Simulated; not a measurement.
Theory: DFT PBE, scalar-relativistic, plane waves, PAW. All cells share a 420 eV cutoff and Γ-centred k meshes spaced about 0.3 Å⁻¹ or finer (0.25 for metals, 2π included). No spin polarisation.

Relaxed structures of WC, with energies over the first row. Coordination counts C atoms around W (those within 1.25 times the shortest such distance or 1.15 times the sum of covalent radii).

```json
{"#": "1", "form": "tungsten carbide type, P-6m2", "sites": "W 1a; C 1d", "V (Å³/atom)": "10.5", "coordination": "W 6", "ΔE (meV/atom)": "0"}
{"#": "2", "form": "anti-nickel arsenide type, P6_3/mmc", "sites": "W 2c; C 2a", "V (Å³/atom)": "10.3", "coordination": "W 6", "ΔE (meV/atom)": "216"}
```

A further structure, relaxed alike:

```yaml
crystal:
  lattice:
    - [0.00000, 2.18990, 2.18990]
    - [2.18990, 0.00000, 2.18990]
    - [2.18990, 2.18990, 0.00000]
  atoms:
    - { symbol: W, position: [0.00000, 0.00000, 0.00000] }
    - { symbol: C, position: [0.50000, 0.50000, 0.50000] }
```

Question: Place it among the others.

Answer: It is the highest, 446 meV/atom above row 1, with space group Fm-3m (No. 225) and 10.5 Å³/atom; it is of the rock salt type. Counting C atoms around W, this cell and row 1 both have W 6. W is surrounded by 6 C at 2.19 Å; C has 6 W at 2.19 Å.

Spin–orbit coupling, which can matter for W, is left out. With atoms moved at random, row 1 came back. Row 2 and the further cell had no clear such test and can be saddle points. Row 1 has the structure into which a cell as deposited in COD relaxes.

Wall times, where recorded: PBE cell relaxation (5 runs, 2 to 4 atoms), 21 to 82 s each on one thread; PBE phonon run, 5.5 min on 3 threads. They ran on Arm Neoverse V2. Launch command of the longest: `dft run input.yaml --threads 3 --pin off --max-ram 7680MiB --backend cpu --events-out ev --progress --plain --runs-dir out`. The times give a sense of scale, and aren't a controlled comparison. The hosts were shared, so the times are rough. The program was a development build.
